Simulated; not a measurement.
## NaTiS2 (R-3m): electronic heat capacity from the density of states

All numbers below come from DFT PBE, scalar-relativistic, plane waves, PAW.

Settings: cutoff 420 eV, Γ-centred mesh 15×15×15 on the computed 4-atom cell, Gaussian smearing of 0.10 eV; collinear spin from starting moments 0 0.58 0 0 μB.

Relaxed cell: R-3m, a = 3.560 Å, b = 3.560 Å, c = 20.113 Å, α = 90.00°, β = 90.00°, γ = 120.00°, 4 atoms in the primitive cell. Whether it is the stable form of this composition wasn't checked.

The density of states at the Fermi level is 1.798 states/eV in the cell of 4 atoms (1 formula unit; both spins, tetrahedra on a 23×23×23 mesh). The run ends with a moment of 0.71 μB a cell (largest on a site 0.53 μB), and the figure is for this state; a paramagnetic sample can have a quite different one. Another magnetic order, if the compound takes it, can change N(E_F) and the shape of the cell a good deal, and may open a gap, where γ is close to zero.

Q: What Sommerfeld coefficient does this give?

A: Per formula unit N(E_F) = 1.798 states/eV. γ = (π²/3) k_B² N(E_F) N_A = 2.357 mJ/(mol K²) per state/eV, so γ = 4.2 mJ/(mol K²), a mole of formula units. This is the bare band result: a measured γ of the same phase and magnetic order is as a rule larger by a factor 1 + λ from phonons and spin fluctuations. N(E_F) at one energy is sensitive to the mesh where the density of states has sharp peaks.

Only this magnetic start was tried.

Cost: 1 run of about 4.5 core-minutes, on Intel Xeon Platinum 8259CL (Skylake/Cascade Lake) (shared hosts).